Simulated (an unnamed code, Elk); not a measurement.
Mg2Si: strain and displacement

```yaml
crystal:
  lattice:
    - [0.00000, 3.19500, 3.19500]
    - [3.19500, 0.00000, 3.19500]
    - [3.19500, 3.19500, 0.00000]
  atoms:
    - { symbol: Mg, position: [0.25000, 0.25000, 0.25000] }
    - { symbol: Mg, position: [0.75000, 0.75000, 0.75000] }
    - { symbol: Si, position: [0.00000, 0.00000, 0.00000] }
```

Atoms are numbered in the order listed.

The conventional cell has a = 6.390 Å, b = 6.390 Å, c = 6.390 Å, α = 90.00°, β = 90.00°, γ = 90.00°. Around Mg (atom 1) lie 4 Si at 2.77 Å. Si (atom 3) has 8 Mg at 2.77 Å as nearest neighbours.

The cell is COD entry 9009039, as deposited and not checked against the literature; nothing was relaxed. It differs from other determinations.

Level of theory: DFT, PBE, all-electron APW+lo, Dirac cores, scalar-relativistic bands (Elk 11.2.3 with local patches).

The runs use a Γ-centred 9×9×9 k mesh, Fermi–Dirac smearing of 0.0544 eV, R·Kmax = 8 on the mean sphere radius, lmax = 10, no spin polarisation; local orbitals for empty d or f shells were added to the species files; the unnamed code's LAPW agrees with Elk's plain run of this crystal within 0.15 eV in the gap (where the two part, Elk's levels and gaps are left out).

Semilocal functionals give too small gaps.

x, y and z are the Cartesian axes of the cell as listed; fractional coordinates follow a strain, and an engineering shear is twice the off-diagonal strain component.

Vzz stands for the principal value of largest size of the field-gradient tensor, whatever its axis.

With equal xy, yz and zx engineering shear strains of -3 %: Vzz in 10²¹ V/m²: Mg1 0 → -0.36 (η = 0.00), Si3 0 → -1.21 (η = 0.00).

Question: With this change (equal xy, yz and zx engineering shear strains of -1 %), what becomes of the field gradients?

Answer: Vzz in 10²¹ V/m²: Mg1 0 → -0.12 (η = 0.00), Si3 0 → -0.41 (η = 0.00).

Question: With this change (equal xy, yz and zx engineering shear strains of +2 %), what becomes of the field gradients?

Answer: Vzz in 10²¹ V/m²: Mg1 0 → 0.23 (η = 0.00), Si3 0 → 0.81 (η = 0.00).

With equal xy, yz and zx engineering shear strains of -2 %: Vzz in 10²¹ V/m²: Mg1 0 → -0.24 (η = 0.00), Si3 0 → -0.81 (η = 0.00).

Question: With this change (equal xy, yz and zx engineering shear strains of +3 %), what becomes of the field gradients?

Answer: Vzz in 10²¹ V/m²: Mg1 0 → 0.33 (η = 0.00), Si3 0 → 1.19 (η = 0.00).

Wall-clock times with 3 atoms in the input: unnamed code, 16 s, on one thread. The times give a sense of scale. The hosts were shared, and the unnamed code was a development build.
